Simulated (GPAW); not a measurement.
Crystal: HfS2.

```xyz
3
Lattice="3.6397 0.0000 0.0000 -1.8198 3.1520 0.0000 0.0000 0.0000 6.0556" Properties=species:S:1:pos:R:3 pbc="T T T"
Hf    0.0000    0.0000    0.0000
S     0.0000    2.1014    1.4294
S     1.8198    1.0507    4.6262
```

The cell is a database's computed one.

Base run:

```yaml
Program: GPAW 26.7.0
Functional: PBEint
Potentials_or_basis: PAW data sets generated in the run's folder for this functional
Cutoff: 600 eV
Basis: pw
k_mesh: 8 × 8 × 5
Occupations: fermi-dirac, width 0.05 eV
Spin: no spin polarisation
```

Its results: band gap on the k mesh 1.16 eV, indirect (least direct gap 1.87 eV); pressure -0.1 GPa; largest force 0.088 eV/Å.

Task: The run is repeated on the same cell with these changes: functional from PBEint to mBEEF; potentials or basis from PAW data sets generated in the run's folder for this functional to GPAW PAW data sets (gpaw-data 1.2.1). What comes out?

Result: Band gap on the k mesh 1.65 eV, indirect (least direct gap 2.37 eV); pressure 0.1 GPa; largest force 0.196 eV/Å.

Caveats: spin-orbit coupling is left out, which moves the levels of the heavy elements; an odd mesh through Γ misses points on the zone boundary, where band edges often lie; the PAW data sets were made with another functional, which shifts forces and pressure a little (some runs).

Of two timed runs behind this (inputs of 3 atoms), the shorter took 99 s of wall time and the longer 4.5 min, on one thread of AMD EPYC 9R45 (Zen 5) or Arm Neoverse V2. The hosts were shared with other jobs, which can slow a run.
